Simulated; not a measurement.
# TiGa3 (I4/mmm): equation of state

Aim: energy against volume of TiGa3 in PBE, for its equilibrium volume and stiffness.

All numbers are computed with an electronic-structure code; they aren't measurements. Logs are shortened: lines on timing, memory, paths and dates and some standing lists are left out, and cuts for length are marked.

## (1) The structure

It takes space group I4/mmm (No. 139, tetragonal). The conventional cell has a = 3.795 Å, b = 3.795 Å, c = 8.748 Å, α = 90.00°, β = 90.00°, γ = 90.00°. Around Ga (site symmetry -4m2) lie 8 Ga at 2.68 to 2.90 Å and 4 Ti at 2.90 Å. Ga (site symmetry 4/mmm) has 4 Ti at 2.68 Å and 8 Ga at 2.90 Å as nearest neighbours. Ti (site symmetry 4/mmm) has 12 Ga at 2.68 to 2.90 Å as nearest neighbours.

## (2) Single point, PBE, 14.80 Å³/atom (volume scaled by 0.94)

Input file input.yaml:

```yaml
crystal:
  lattice:
    - [-1.8587646413, 1.8587646413, 4.2847096395]
    - [1.8587646413, -1.8587646413, 4.2847096395]
    - [1.8587646413, 1.8587646413, -4.2847096395]
  atoms:
    - { symbol: Ga, position: [0.25, 0.75, 0.5] }
    - { symbol: Ga, position: [0.75, 0.25, 0.5] }
    - { symbol: Ga, position: [0.5, 0.5, 0.0] }
    - { symbol: Ti, position: [0.0, 0.0, 0.0] }
hamiltonian:
  xc: pbe
  pseudopotentials: { kind: paw }
kpoints:
  mp_grid: { grid: [10, 10, 10] }
scf:
  occupations: { method: fermi_dirac, width: 0.05 }
output:
  forces: true
  stress: true
  eigenvalues: true
```

Potentials or basis: built-in PAW.

Launch:

```console
> dft run input.yaml --threads 2 --pin off --max-ram 5120MiB --backend cpu --events-out ev --progress --plain --runs-dir out
```

The log of the run:

```text
Warning: RAYON_NUM_THREADS=2 ignored (pool sized by the plan → 2); use --threads N
Engine: dft, x86_64-unknown-linux-gnu
Pseudopotentials: kind: paw
Pseudopotential: Ga, paw, valence charge 13, recommended cutoff 420 eV (normal), Ga.paw
Pseudopotential: Ti, paw, valence charge 12, recommended cutoff 420 eV (normal), Ti.paw
Functional definition: PBE
  parameter kappa = 0.804
  parameter beta = 0.06672455060314922
  exchange = pbe_x(kappa = kappa, mu = beta*pi^2/3)
  correlation = pbe_c(beta = beta)
Crystal: 4 atoms, lattice volume = 59.215 Å³
Basis set: ecut = 420 eV, 1147 PW (Γ), exchange–correlation on 72×72×72 points (8 copies of the dense FFT grid, shifted against one another)
Bands: 31, of which v1, the nominal top of the filled ones, is band 26 counted from 1 (25 counted from 0)
Symmetry: 16 space group operations
Space group: I4/mmm (ITA 139), of the structure as read, at distance tolerance 3.9e-5 Å
k-points: 102 of 1000
Non-local potential: Ga, projectors of the file, l = 0: 2, l = 1: 2, l = 2: 3, l = 3: 1
Non-local potential: Ti, projectors of the file, l = 0: 3, l = 1: 2, l = 2: 3, l = 3: 1
PAW form: soft (Blöchl's): semilocal exchange-correlation on the pseudo side does not see the compensation charge
PAW one-centre angular grid: Ga, 590 points (default); XC on 64 Gauss nodes
PAW one-centre angular grid: Ti, 590 points (default); XC on 64 Gauss nodes
Initial density: superposition of atomic densities (neutral atoms: chi_scale 0, normalization atom), corrected by the library's trained network
Initial wavefunctions: pseudopotential atomic-orbital guess
Functional: x = pbe(κ = 0.804, μ = 0.2195149727645171), c = pbe(β = 0.06672455060314922)
SCF iter   1: F=—  HF=-13850.101794 eV  |F-HF|=—  |Δ(HF+E_count)|=         —  Δρ=2.30e-3  dr2=3.07e-3  ethr=1.77e-3  ⟨swp⟩=5.8  Hψ=12837  notcnv=0
preconditioner: auto → Kerker (q_TF=auto, 2.661 Å⁻¹)  [metal: Δε(μ)=0.051 eV  Ē_g=16.634 eV  σ=0.050 eV  W_gap=0.24  n_scr=14 (ndim 8)  ℏωp=33.8 eV  f_vac=0.000  D(μ)=1.31/eV (n_scr^D=10)]
SCF iter   2: F=—  HF=-13850.101760 eV  |F-HF|=—  |Δ(HF+E_count)|=   3.40e-5  Δρ=1.32e-3  dr2=1.06e-3  ethr=6.02e-6  ⟨swp⟩=1.4  Hψ=4221  notcnv=0
SCF iter   3: F=—  HF=-13850.101717 eV  |F-HF|=—  |Δ(HF+E_count)|=   4.32e-5  Δρ=2.59e-4  dr2=5.82e-5  ethr=2.09e-6  ⟨swp⟩=2.0  Hψ=3570  notcnv=0
SCF iter   4: F=—  HF=-13850.101712 eV  |F-HF|=—  |Δ(HF+E_count)|=   5.20e-6  Δρ=1.26e-4  dr2=6.73e-6  ethr=1.14e-7  ⟨swp⟩=2.0  Hψ=5290  notcnv=0
SCF iter   5: F=—  HF=-13850.101702 eV  |F-HF|=—  |Δ(HF+E_count)|=   9.64e-6  Δρ=4.40e-5  dr2=1.47e-6  ethr=1.32e-8  ⟨swp⟩=2.0  Hψ=5290  notcnv=0
SCF iter   6: F=-13850.101702 eV  HF=-13850.101702 eV  |F-HF|=1.32e-8  |Δ(HF+E_count)|=   1.55e-7  Δρ=9.93e-6  dr2=6.10e-8  ethr=1.96e-10  ⟨swp⟩=4.5  Hψ=13488  notcnv=0
SCF 1 converged in 6 iterations: F = -13850.101702 eV  dr2 = 6.10e-8
SCF converged after 6 iterations
Free energy (F): -13850.101702 eV
Harris-Foulkes:  -13850.101702 eV  (|F-HF|=1.32e-8)
Internal energy: -13850.090544 eV  (E = F + TS)
E sigma→0 (E₀):  -13850.096123 eV
Entropy (-TS):   -0.011158 eV (-2.790 meV/atom)
Fermi energy:    13.741994 eV
--- Per-component energies (eV) ---
  E_band       = -102.988884
  E_kinetic    = 626.832200
  E_local      = -5549.288905  (includes V_loc(G=0)·N_el)
  E_nonlocal   = 1278.177868
  E_hartree    = 2619.553931
  E_xc         = -310.029771
  E_vxc        = -302.937748  (∫ρ·V_xc dr)
  E_paw        = -7008.631287  (= ΣΔE_a)
  E_vpaw       = -1394.883965  (= ΣTr[D̂ρ^β])
  E_aug_tail   = -0.000298  (compensation charges beyond the density's cutoff)
  E_ewald      = -5506.704282
  E_smearing   = -0.011158  (= −TS)
  E_closure    = -0.000000  (closes the sum)
  Σ components = -13850.101702   (vs F -13850.101702, Δ=0.00e0)
--- Forces (eV/Å), atoms counted from 1 ---
  atom   1  Ga     0.00000000     0.00000000     0.00000000
  atom   2  Ga    -0.00000000    -0.00000000     0.00000000
  atom   3  Ga     0.00000000     0.00000000    -0.00000000
  atom   4  Ti    -0.00000000     0.00000000     0.00000000
  max |Σ_I F_I| component: 6.94e-18 eV/Å
--- Stress (GPa, compression-positive) ---
        8.568548       0.000000       0.000000
        0.000000       8.568548       0.000000
        0.000000       0.000000       8.781316
  P = ⅓ Tr σ = 8.6395 GPa (86.395 kbar)
--- Band table (eV; the first three rows and the last of 102) ---
  k-point 0: bands = ["-42.8551", "-19.1880", "-19.1880", "-19.1076", "-1.3723", "-1.2351", "-1.1990", "-1.0363", "-1.0363", "-0.9973", "-0.9973", "-0.9361", "-0.9239", "-0.9115", "-0.7679", "-0.7370", "-0.7370", "-0.7144", "-0.5402", "2.0432", "9.8009", "10.4418", "12.3858", "12.3858", "12.4752", "14.5371", "14.9429", "15.9829", "15.9829", "17.1541", "17.4641"]
  k-point 1: bands = ["-42.8547", "-19.1924", "-19.1912", "-19.1070", "-1.3422", "-1.2071", "-1.1740", "-1.0528", "-1.0185", "-1.0011", "-0.9984", "-0.9203", "-0.9155", "-0.9013", "-0.7851", "-0.7627", "-0.7361", "-0.7319", "-0.5805", "2.2699", "9.9552", "10.4046", "11.3820", "12.1871", "12.3484", "13.8788", "15.5902", "16.1248", "16.2316", "16.3582", "17.2364"]
  k-point 2: bands = ["-42.8537", "-19.2028", "-19.1995", "-19.1056", "-1.2845", "-1.1354", "-1.1211", "-1.0604", "-1.0137", "-1.0033", "-0.9771", "-0.9018", "-0.8818", "-0.8743", "-0.8451", "-0.8243", "-0.7767", "-0.7667", "-0.6362", "2.9467", "10.0984", "10.2343", "10.2519", "11.6132", "12.2838", "12.4843", "15.9465", "16.1806", "16.3656", "16.4343", "17.0683"]
  k-point 101: bands = ["-42.8550", "-19.1881", "-19.1881", "-19.1116", "-1.3563", "-1.3136", "-1.2156", "-1.2156", "-1.1178", "-1.0571", "-0.9391", "-0.9016", "-0.8061", "-0.8061", "-0.7376", "-0.7376", "-0.7180", "-0.6621", "-0.5402", "3.6513", "4.8808", "11.6549", "12.5091", "12.5091", "13.6589", "14.7178", "14.7178", "14.9616", "17.2704", "18.2613", "19.5668"]
```

Run time: 2.6 s. Hardware: 2 threads of AMD EPYC 9R14 (Zen 4), shared host; peak memory 0.52 GiB.

Results:

- Free energy: -13850.1017 eV
- Pressure: 8.6 GPa
- Band gap on the k mesh: none (metal or under the smearing width)

## (3) Single point, PBE, 15.12 Å³/atom (volume scaled by 0.96)

Edit input.yaml of step 2 so:

```diff
@@ -2,5 +2,5 @@
   lattice:
-    - [-1.8587646413, 1.8587646413, 4.2847096395]
-    - [1.8587646413, -1.8587646413, 4.2847096395]
-    - [1.8587646413, 1.8587646413, -4.2847096395]
+    - [-1.8718549644, 1.8718549644, 4.3148846452]
+    - [1.8718549644, -1.8718549644, 4.3148846452]
+    - [1.8718549644, 1.8718549644, -4.3148846452]
   atoms:
```

Potentials or basis: built-in PAW.

Launch:

```console
> dft run input.yaml --threads 2 --pin off --max-ram 5120MiB --backend cpu --events-out ev --progress --plain --runs-dir out
```

The log of the run:

```text
Warning: RAYON_NUM_THREADS=2 ignored (pool sized by the plan → 2); use --threads N
[... 9 set-up lines as earlier in the session ...]
Crystal: 4 atoms, lattice volume = 60.475 Å³
Basis set: ecut = 420 eV, 1203 PW (Γ), exchange–correlation on 72×72×72 points (8 copies of the dense FFT grid, shifted against one another)
Bands: 31, of which v1, the nominal top of the filled ones, is band 26 counted from 1 (25 counted from 0)
[... 2 set-up lines as earlier in the session ...]
k-points: 102 of 1000
[... 3 set-up lines as earlier in the session ...]
[... 23 lines left out ...]
  E_kinetic    = 625.248169
  E_local      = -5608.703065  (includes V_loc(G=0)·N_el)
  E_nonlocal   = 1278.304349
  E_hartree    = 2641.352664
  E_xc         = -309.256247
  E_vxc        = -301.899146  (∫ρ·V_xc dr)
  E_paw        = -7008.897976  (= ΣΔE_a)
  E_vpaw       = -1395.405665  (= ΣTr[D̂ρ^β])
  E_aug_tail   = -0.000310  (compensation charges beyond the density's cutoff)
  E_ewald      = -5468.194600
  E_smearing   = -0.011502  (= −TS)
  E_closure    = 0.000000  (closes the sum)
  Σ components = -13850.158518   (vs F -13850.158518, Δ=0.00e0)
--- Forces (eV/Å), atoms counted from 1 ---
  atom   1  Ga    -0.00000000     0.00000000     0.00000000
  atom   2  Ga    -0.00000000    -0.00000000     0.00000000
  atom   3  Ga     0.00000000     0.00000000    -0.00000000
  atom   4  Ti     0.00000000     0.00000000     0.00000000
  max |Σ_I F_I| component: 2.08e-17 eV/Å
--- Stress (GPa, compression-positive) ---
        5.711128       0.000000      -0.000000
        0.000000       5.711128      -0.000000
       -0.000000      -0.000000       6.158714
  P = ⅓ Tr σ = 5.8603 GPa (58.603 kbar)
--- Band table (eV; the first three rows and the last of 102) ---
  k-point 0: bands = ["-43.2531", "-19.5794", "-19.5794", "-19.4996", "-1.6791", "-1.5459", "-1.5100", "-1.3581", "-1.3581", "-1.3211", "-1.3211", "-1.2589", "-1.2492", "-1.2411", "-1.1026", "-1.0738", "-1.0738", "-1.0531", "-0.8864", "1.8504", "9.4654", "10.1619", "12.0787", "12.0787", "12.1699", "14.0692", "14.5629", "15.5905", "15.5905", "16.6907", "17.0328"]
  k-point 1: bands = ["-43.2528", "-19.5833", "-19.5823", "-19.4991", "-1.6502", "-1.5194", "-1.4866", "-1.3737", "-1.3410", "-1.3246", "-1.3222", "-1.2442", "-1.2416", "-1.2314", "-1.1191", "-1.0981", "-1.0729", "-1.0697", "-0.9247", "2.0733", "9.6161", "10.1309", "11.0546", "11.8833", "12.0349", "13.5250", "15.1415", "15.7260", "15.8121", "15.9636", "16.7816"]
  k-point 2: bands = ["-43.2519", "-19.5927", "-19.5898", "-19.4978", "-1.5946", "-1.4517", "-1.4378", "-1.3802", "-1.3360", "-1.3266", "-1.3012", "-1.2289", "-1.2125", "-1.2017", "-1.1764", "-1.1564", "-1.1122", "-1.1018", "-0.9777", "2.7389", "9.7733", "9.9028", "9.9719", "11.3121", "11.9620", "12.1640", "15.5566", "15.7743", "15.9242", "15.9981", "16.6181"]
  k-point 101: bands = ["-43.2530", "-19.5794", "-19.5794", "-19.5031", "-1.6643", "-1.6200", "-1.5277", "-1.5277", "-1.4337", "-1.3734", "-1.2634", "-1.2310", "-1.1400", "-1.1400", "-1.0748", "-1.0748", "-1.0566", "-1.0019", "-0.8865", "3.4294", "4.6430", "11.3186", "12.1903", "12.1903", "13.3132", "14.3513", "14.3513", "14.5816", "16.7634", "17.8205", "19.1457"]
```

Run time: 2.5 s. Hardware: 2 threads of AMD EPYC 9R14 (Zen 4), shared host; peak memory 0.52 GiB.

What came out:

```
Free energy            : -13850.1585 eV
Pressure               : 5.9 GPa
Band gap on the k mesh : none (metal or under the smearing width)
```

## (4) Single point, PBE, 15.43 Å³/atom (volume scaled by 0.98)

Edit input.yaml of step 3 so:

```diff
@@ -2,5 +2,5 @@
   lattice:
-    - [-1.8718549644, 1.8718549644, 4.3148846452]
-    - [1.8718549644, -1.8718549644, 4.3148846452]
-    - [1.8718549644, 1.8718549644, -4.3148846452]
+    - [-1.8847647169, 1.8847647169, 4.3446434108]
+    - [1.8847647169, -1.8847647169, 4.3446434108]
+    - [1.8847647169, 1.8847647169, -4.3446434108]
   atoms:
```

Launch:

```console
> dft run input.yaml --threads 2 --pin off --max-ram 5120MiB --backend cpu --events-out ev --progress --plain --runs-dir out
```

Wall time 2.7 s (2 threads of AMD EPYC 9R14 (Zen 4), shared host); peak memory 0.53 GiB.

The run converged. Its results:

- Free energy: -13850.1946 eV
- Pressure: 3.4 GPa
- Band gap on the k mesh: none (metal or under the smearing width)

## (5) Single point, PBE, 15.75 Å³/atom

Edit input.yaml of step 4 so:

```diff
@@ -2,5 +2,5 @@
   lattice:
-    - [-1.8847647169, 1.8847647169, 4.3446434108]
-    - [1.8847647169, -1.8847647169, 4.3446434108]
-    - [1.8847647169, 1.8847647169, -4.3446434108]
+    - [-1.8975, 1.8975, 4.374]
+    - [1.8975, -1.8975, 4.374]
+    - [1.8975, 1.8975, -4.374]
   atoms:
```

Launch:

```console
> dft run input.yaml --threads 2 --pin off --max-ram 5120MiB --backend cpu --events-out ev --progress --plain --runs-dir out
```

Wall time 2.8 s (2 threads of AMD EPYC 9R14 (Zen 4), shared host); peak memory 0.52 GiB.

Results (log left out):

| Quantity | Value |
| --- | --- |
| Free energy | -13850.2123 eV |
| Pressure | 1.2 GPa |
| Band gap on the k mesh | none (metal or under the smearing width) |

## (6) Single point, PBE, 16.06 Å³/atom (volume scaled by 1.02)

Edit input.yaml of step 5 so:

```diff
@@ -2,5 +2,5 @@
   lattice:
-    - [-1.8975, 1.8975, 4.374]
-    - [1.8975, -1.8975, 4.374]
-    - [1.8975, 1.8975, -4.374]
+    - [-1.9100665914, 1.9100665914, 4.4029677316]
+    - [1.9100665914, -1.9100665914, 4.4029677316]
+    - [1.9100665914, 1.9100665914, -4.4029677316]
   atoms:
```

Potentials or basis: built-in PAW.

Launch:

```console
> dft run input.yaml --threads 2 --pin off --max-ram 5120MiB --backend cpu --events-out ev --progress --plain --runs-dir out
```

It took 2.7 s on 2 threads of AMD EPYC 9R14 (Zen 4), shared host; peak memory 0.54 GiB.

The run converged. Its results:

```
Free energy            : -13850.2134 eV
Pressure               : -0.8 GPa
Band gap on the k mesh : none (metal or under the smearing width)
```

## (7) Single point, PBE, 16.38 Å³/atom (volume scaled by 1.04)

Edit input.yaml of step 6 so:

```diff
@@ -2,5 +2,5 @@
   lattice:
-    - [-1.9100665914, 1.9100665914, 4.4029677316]
-    - [1.9100665914, -1.9100665914, 4.4029677316]
-    - [1.9100665914, 1.9100665914, -4.4029677316]
+    - [-1.9224699687, 1.9224699687, 4.4315592323]
+    - [1.9224699687, -1.9224699687, 4.4315592323]
+    - [1.9224699687, 1.9224699687, -4.4315592323]
   atoms:
```

Launch:

```console
> dft run input.yaml --threads 2 --pin off --max-ram 5120MiB --backend cpu --events-out ev --progress --plain --runs-dir out
```

It took 2.7 s on 2 threads of AMD EPYC 9R14 (Zen 4), shared host; peak memory 0.53 GiB.

The run converged. Its results:

```yaml
Free_energy: -13850.1997 eV
Pressure: -2.6 GPa
Band_gap_on_the_k_mesh: none (metal or under the smearing width)
```

## (8) Single point, PBE, 16.69 Å³/atom (volume scaled by 1.06)

Edit input.yaml of step 7 so:

```diff
@@ -2,5 +2,5 @@
   lattice:
-    - [-1.9224699687, 1.9224699687, 4.4315592323]
-    - [1.9224699687, -1.9224699687, 4.4315592323]
-    - [1.9224699687, 1.9224699687, -4.4315592323]
+    - [-1.9347153305, 1.9347153305, 4.4597864853]
+    - [1.9347153305, -1.9347153305, 4.4597864853]
+    - [1.9347153305, 1.9347153305, -4.4597864853]
   atoms:
```

Launch:

```console
> dft run input.yaml --threads 2 --pin off --max-ram 5120MiB --backend cpu --events-out ev --progress --plain --runs-dir out
```

Run time: 3 s. Hardware: 2 threads of AMD EPYC 9R14 (Zen 4), shared host; peak memory 0.54 GiB.

The run converged. Its results:

- Free energy: -13850.1728 eV
- Pressure: -4.2 GPa
- Band gap on the k mesh: none (metal or under the smearing width)

## (9) Equation of state, PBE

Potentials or basis: built-in PAW.

This step only gathers the single runs of the series.

What came out:

```
Equilibrium volume                        : 15.93 Å³/atom
Bulk modulus at fixed shape and positions : 100 GPa
Pressure derivative of the bulk modulus   : 4.7
```

Energy against volume, from the lowest point:
```csv
volume (Å³/atom),energy (meV/atom)
14.804,27.92
15.119,13.72
15.434,4.69
15.749,0.28
16.064,0.00
16.379,3.42
16.694,10.14
```

Caveat: the cell was scaled at fixed shape and fractional positions, which overstates the stiffness of a crystal with free parameters, most of all of layers and chains.
